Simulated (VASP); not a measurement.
Wanted: the native input for a VASP 6.6.1 run.

| Item | Value |
| --- | --- |
| Task | relaxation of shape and atoms at fixed volume |
| Functional | PBE |
| Dispersion | D3(BJ) |
| Potentials or basis | VASP PAW PBE potentials, release 64 (Si, O) |
| Cutoff | 600 eV |
| k mesh | 6 × 6 × 5 |
| Occupations | gaussian, width 0.03 eV |
| Spin | no spin polarisation |
| Further INCAR settings | ALGO = Normal; EDIFF = 1e-07; IBRION = 2; EDIFFG = -0.01; NSW = 40; ISIF = 4 |

The structure of SiO2 (Quartz) lies in POSCAR:

```
SiO2                                    
1.0
    4.8109803542     -0.0000000000      0.0000000000
   -2.4054901771      4.1664312038      0.0000000000
   -0.0000000000      0.0000000000      5.3096323687
  Si              O             
     3     6
Direct
     0.5345285951607902    1.0000000000000000    0.3333333332999970
     0.0000000000000000    0.5345285951607902    0.6666666667000030
     0.4654714048392097    0.4654714048392097    0.0000000000000000
     0.1354781726754608    0.4101542331667137    0.8871536313824081
     0.5898457668332864    0.7253239395087471    0.2204869646824051
     0.2746760604912528    0.8645218273245392    0.5538202980824111
     0.4101542331667137    0.1354781726754608    0.1128463686175919
     0.7253239395087471    0.5898457668332864    0.7795130353175949
     0.8645218273245392    0.2746760604912528    0.4461797019175889
```

The cell isn't the ideal one: a relaxed cell with its volume scaled by 0.94.

These files were run (other wordings do the same):

INCAR

```
SYSTEM = SiO2
PREC     = Accurate       ! precision mode
ENCUT    = 600            ! plane-wave cutoff, eV
EDIFF    = 1E-7           ! SCF threshold, eV
ISMEAR   = 0              ! smearing method
SIGMA    = 0.03           ! smearing width, eV
LREAL    = .FALSE.        ! projectors in reciprocal space
LASPH    = .TRUE.         ! aspherical terms in the spheres
NELM     = 80             ! most SCF steps
ALGO     = Normal         ! electronic algorithm
ISIF     = 4              ! what is computed and relaxed
LWAVE    = .FALSE.        ! write WAVECAR
LCHARG   = .FALSE.        ! write CHGCAR
GGA      = PE             ! functional
IVDW     = 12             ! dispersion correction
IBRION   = 2              ! ionic algorithm
NSW      = 40             ! ionic steps
EDIFFG   = -0.01          ! ionic threshold
KPAR     = 4
```

KPOINTS

```
regular mesh
0
G
  6 6 5
  0 0 0
```

Potentials or basis: VASP PAW PBE potentials, release 64 (Si, O).

The run is started by

```console
$ cat potpaw_PBE.64/Si/POTCAR potpaw_PBE.64/O/POTCAR > POTCAR
$ mpirun -np 4 vasp_std > vasp.out
```

Results of the run:

```
Energy gained by relaxing    : 23.5 meV/atom
Ionic steps                  : 16
Pressure after relaxing      : 2.9 GPa
Largest force after relaxing : 0.009 eV/Å
Band gap on the k mesh       : 6.03 eV, indirect (least direct gap 6.24 eV)
Dispersion energy per atom   : -0.154 eV
```

Caveat: an odd mesh through Γ misses points on the zone boundary, where band edges often lie.

Run time: 4.3 min on 4 MPI ranks on Intel(R) Xeon(R) Platinum 8259CL CPU @ 2.50GHz (Skylake/Cascade Lake), with other jobs on the host, peak memory 0.3 GiB a rank.
